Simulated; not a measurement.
What does this script print? It uses the DFT code, driven from Python.

Script `licno.py`:
```python
# -*- coding: utf-8 -*-
"""Orbital character of the bands of LiCNO."""

from dataclasses import dataclass
from pathlib import Path

import dft as az
from ase import Atoms
import pandas as pd


@dataclass(frozen=True)
class Options:
    xc: str = "lda"
    cutoff: int = 470
    kgrid: tuple[int, ...] = (4, 4, 4)
    filling: str = "cold"
    smearing_width: float = 0.3


opts = Options()


def main():
    atoms = Atoms(
        ["Li", "C", "N", "O"],
        scaled_positions=[
            (0.00526, 0.00526, 0.00526),
            (0.49746, 0.49746, 0.49746),
            (0.41396, 0.41396, 0.41396),
            (0.58332, 0.58332, 0.58332),
        ],
        cell=[
            (1.64399, 0.94916, 4.76205),
            (-1.64399, 0.94916, 4.76205),
            (0.0, -1.89831, 4.76205),
        ],
        pbc=True,
    )
    xtal = az.Crystal.from_ase(atoms)

    points = {"H_0": (0.5, -0.19315, 0.19315), "L": (0.5, 0.0, 0.0), "G": (0.0, 0.0, 0.0), "S_0": (0.34658, -0.34658, 0.0)}
    base = (
        xtal.calculation()
        .functional(opts.xc)
        .basis(opts.cutoff)
        .kpoints(*opts.kgrid, center="gamma")
        .occupations(opts.filling, width=opts.smearing_width)
        .band_structure(list(points.values()), intervals=1)
        .fat_bands()
    )
    result = base.run(threads=1, backend="cpu")
    summary = result.report
    file = Path(result.write_results("results")) / "fatbands.tsv"
    names = file.read_text().splitlines()[0].lstrip("# ").split("\t")
    table = pd.read_csv(file, sep="\t", comment="#", names=names)
    near = table[table.e_minus_ef.abs() < 4]
    for ik, label in enumerate(points):
        print(label)
        for _, row in near[near.ik == ik].iterrows():
            main = row[names[4:]].astype(float).nlargest(2)
            print(f"   band {int(row.band):3d} {row.e_minus_ef:7.3f} eV  " + ", ".join(f"{k} {v:.2f}" for k, v in main.items()))


if __name__ == "__main__":
    main()
```

```console
$ python licno.py
H_0
   band   7  -3.881 eV  n2_l1_2P 0.52, o3_l1_2P 0.38
   band   8  -3.529 eV  n2_l1_2P 0.53, o3_l1_2P 0.40
   band   9   3.514 eV  c1_l1_2P 0.46, n2_l1_2P 0.26
   band  10   3.846 eV  c1_l1_2P 0.48, n2_l1_2P 0.28
L
   band   8  -3.205 eV  n2_l1_2P 0.58, o3_l1_2P 0.33
   band   9   3.073 eV  c1_l1_2P 0.47, n2_l1_2P 0.26
G
   band   7  -2.616 eV  n2_l1_2P 0.57, o3_l1_2P 0.34
   band   8  -2.616 eV  n2_l1_2P 0.57, o3_l1_2P 0.34
   band   9   2.026 eV  li0_l0_2S 0.48, n2_l0_2S 0.15
S_0
   band   7  -3.930 eV  n2_l1_2P 0.53, o3_l1_2P 0.38
   band   8  -3.544 eV  n2_l1_2P 0.52, o3_l1_2P 0.40
   band   9   3.467 eV  c1_l1_2P 0.47, n2_l1_2P 0.26
   band  10   3.926 eV  c1_l1_2P 0.48, n2_l1_2P 0.28
```

Reading the output:
- These settings explore the input space; cutoff and mesh may be short of convergence.
- Energy and stress may still move on a finer k-point mesh.
- This cell is a computed structure, which may not be the phase found in nature.
- Gaps and levels are Kohn-Sham values on a finite set of k-points.
- Energies are less the Fermi level and bands count from 0. Only the largest channels are printed, equivalent atoms hold more, and in degenerate sets the split between sites is arbitrary; shells that the potentials lack have no channel.
- By the engine's processor time: 1.2 s on 1 thread of Intel(R) Xeon(R) Processor @ 2.30GHz, on a shared host, peak memory 0.58 GiB.

(A comment or docstring line of the script was reworded after the run, the code is as it ran.)
